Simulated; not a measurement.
## Computed properties of LaZn3P3 (P6_3/mmc)

From the experimental literature:
- band gap: 0.4 eV (indirect optical gap from Kubelka-Munk plot (m=2); UV-Vis diffuse reflectance; powder; Tangent-line Kubelka-Munk gap assuming an indirect transition (m=2); polycrystalline sample with impurity-state absorption below the gap; “Photoinduced Kondo effect in CeZn3P3”, 2015, arxiv:1509.04909)

The calculated numbers come from a PAW code. No magnetic order and no zero-point or thermal motion.

A 14-atom cell of LaZn3P3 (P6_3/mmc) from a materials database, relaxed with r2SCAN. The symmetry is P6_3/mmc (No. 194, hexagonal); conventional cell a = 4.048 Å, c = 20.193 Å, 20.47 Å³ an atom. La is surrounded by 6 P at 2.96 Å; Zn is surrounded by 3 P at 2.34 Å; Zn is surrounded by 4 P at 2.39–2.48 Å; P is surrounded by 3 Zn at 2.48 Å and 3 La at 2.96 Å; P is surrounded by 5 Zn at 2.34–2.39 Å.

```cif
data_structure
_symmetry_space_group_name_H-M 'P 1'
_symmetry_Int_Tables_number 1
_cell_length_a 4.0480
_cell_length_b 4.0480
_cell_length_c 20.1935
_cell_angle_alpha 90.000
_cell_angle_beta 90.000
_cell_angle_gamma 120.000
_cell_volume 286.56
loop_
_atom_site_label
_atom_site_type_symbol
_atom_site_fract_x
_atom_site_fract_y
_atom_site_fract_z
_atom_site_occupancy
La1 La 0.00000 0.00000 0.50000 1
La2 La 0.00000 0.00000 0.00000 1
Zn1 Zn 0.66667 0.33333 0.25000 1
Zn2 Zn 0.33333 0.66667 0.75000 1
Zn3 Zn 0.66667 0.33333 0.63141 1
Zn4 Zn 0.33333 0.66667 0.36859 1
Zn5 Zn 0.33333 0.66667 0.13141 1
Zn6 Zn 0.66667 0.33333 0.86859 1
P1 P 0.66667 0.33333 0.09006 1
P2 P 0.33333 0.66667 0.90994 1
P3 P 0.33333 0.66667 0.59006 1
P4 P 0.66667 0.33333 0.40994 1
P5 P 0.66667 0.33333 0.75000 1
P6 P 0.33333 0.66667 0.25000 1
```

Relaxed lattice by functional, symmetry kept:
```
functional  k mesh  a (Å)   c (Å)  volume (Å³/atom)
       PBE   6×6×2  4.075  20.235             20.79
    r2SCAN   6×6×2  4.048  20.193             20.47
```

Gaps on the r2SCAN cell, each the least over its mesh and the special points:

| level | k mesh | gap (eV) | kind | edges | least direct gap (eV) |
| --- | --- | --- | --- | --- | --- |
| PBE | 12×12×2 | 0.20 | indirect | Γ → M | 1.01 |
| PBE+SOC | 12×12×2 | 0.18 | indirect | Γ → M | 0.99 |
| r2SCAN | 12×12×2 | 0.37 | indirect | Γ → M | 1.35 |
| HSE06 | 6×6×2 | 0.63 | indirect | Γ → M | 1.76 |
| PBE0 | 6×6×2 | 1.27 | indirect | Γ → M | 2.42 |

PBE, PBE+SOC: smearing of 0.02 eV; the others have fixed occupations.
Wave cutoffs: 420 eV, 500 eV (r2SCAN).

With HSE06 the valence top lies at Γ and the conduction bottom at M, 0.63 eV higher; the smallest vertical gap, at M, is 1.76 eV. Spin-orbit coupling changes the PBE gap by -0.02 eV, to 0.18 eV.

r2SCAN covers 40 % of the step from PBE to HSE06. For gaps to 0.1 eV, spin-orbit coupling (up to 0.02 eV here) can be left out. Among these functionals the gap stays indirect.

r2SCAN (ground state on 6×6×2): ε∞: 12.00 along x and y, 12.11 along z. Born charges, averaged over directions: La +4.02, Zn +1.81 to +2.01, P -3.56 to -2.74 e. The program notes that the ground state's band table doesn't vouch for all the bands that the response reads.

Comparison with experiment:
- Gap, measured 0.4 eV (indirect): PBE 0.20 (-0.20), PBE+SOC 0.18 (-0.22), r2SCAN 0.37 (-0.03), HSE06 0.63 (+0.23), PBE0 1.27 (+0.87) eV.
Measured gaps include zero-point and thermal shifts, optical ones also the exciton binding, and spin-orbit coupling, which only the levels marked +SOC hold. Reports marked as nanostructured, strained, doped, implanted or mixed samples, and transport gaps, were set aside.

The meshes of the hybrids are coarse, so their gaps aren't converged to the digits shown.

Cost: 8 timed runs behind this (inputs of 14 atoms) needed 8.7 s to 4.9 min of wall time each (median 54 s), on one NVIDIA H100 GPU, with 2 threads of AMD EPYC 7R13 (Zen 3). Among them: r2SCAN single point, 8.7 s; PBE band structure, 44 s; PBE relaxation, 44 s; r2SCAN relaxation, 60 s; HSE06 single point, 4.8 min; PBE0 single point, 4.9 min. The times give a sense of scale, and aren't a controlled comparison. The hosts were shared, so the times are rough. The program was a development build.
